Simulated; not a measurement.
Structure: a 5-atom cell of CaZn2As2 started from a crystallographic database, at its r2SCAN minimum. It is trigonal, P-3m1 (No. 164); conventional cell a = 4.147 Å, c = 6.988 Å, 20.82 Å³ an atom. Ca has 6 As at 3.00 Å; Zn has 4 As at 2.51–2.59 Å; As has 4 Zn at 2.51–2.59 Å and 3 Ca at 3.00 Å.

```cif
data_structure
_symmetry_space_group_name_H-M 'P-3m1'
_symmetry_Int_Tables_number 164
_cell_length_a 4.1471
_cell_length_b 4.1471
_cell_length_c 6.9877
_cell_angle_alpha 90.000
_cell_angle_beta 90.000
_cell_angle_gamma 120.000
_cell_volume 104.08
loop_
_atom_site_label
_atom_site_type_symbol
_atom_site_symmetry_multiplicity
_atom_site_Wyckoff_symbol
_atom_site_fract_x
_atom_site_fract_y
_atom_site_fract_z
_atom_site_occupancy
Ca1 Ca 1 a 0.00000 0.00000 0.00000 1
Zn1 Zn 2 d 0.33333 0.66667 0.63075 1
As1 As 2 d 0.33333 0.66667 0.25954 1
```

3 runs of the program on this cell differ in the functional (and in the settings that go with it). Levels are in eV from each run's valence top; v1 is the last filled band, c1 the first empty one.

Run A, mean stress +1.8 GPa (compression positive):
```
point     v4     v3     v2     v1    c1    c2
    Γ  -1.40  -0.09   0.00   0.00  0.45  0.99
    M  -3.27  -2.50  -2.34  -1.50  0.67  2.60
    K  -4.42  -2.60  -2.60  -2.40  2.67  2.94
```

Run B, mean stress 0.0 GPa (compression positive):
```
point     v4     v3     v2     v1    c1    c2
    Γ  -1.46  -0.10   0.00   0.00  1.38  2.06
    M  -3.49  -2.66  -2.43  -1.58  1.46  3.53
    K  -4.68  -2.76  -2.76  -2.59  3.52  4.01
```

Run C, mean stress +1.0 GPa (compression positive):
```
point     v4     v3     v2     v1    c1    c2
    Γ  -1.54  -0.11   0.00   0.00  1.89  2.44
    M  -3.66  -2.76  -2.56  -1.65  1.94  4.00
    K  -4.90  -2.90  -2.90  -2.74  3.92  4.66
```

Question: Match the runs to PBE, r2SCANh, PBE0.

Answer: A is PBE, B is r2SCANh, C is PBE0. In order of the gap: PBE 0.45, r2SCANh 1.38, PBE0 1.89 eV.

The values are computed, spin-unpolarised, and not measurements.

Spin-orbit coupling is left out.

The program warns that its thresholds are loose for a hybrid's stress.

The meshes of the hybrids are coarse, so their gaps aren't converged to the digits shown.

Wall time of the runs with 5 atoms in the input: PBE relaxation, 8.3 s on 2 threads; PBE band structure, 8.3 s on 2 threads; r2SCAN relaxation, 24 s on 2 threads; r2SCANh single point, 39 s on one NVIDIA H100 GPU, with 2 threads; PBE0 single point, 41 s on one NVIDIA H100 GPU, with 2 threads. They ran on 2 threads of AMD EPYC 7R13 (Zen 3), plus one NVIDIA H100 GPU for 2 of the runs. This isn't a like-for-like benchmark. The hosts were shared with other jobs. The program was a development build.
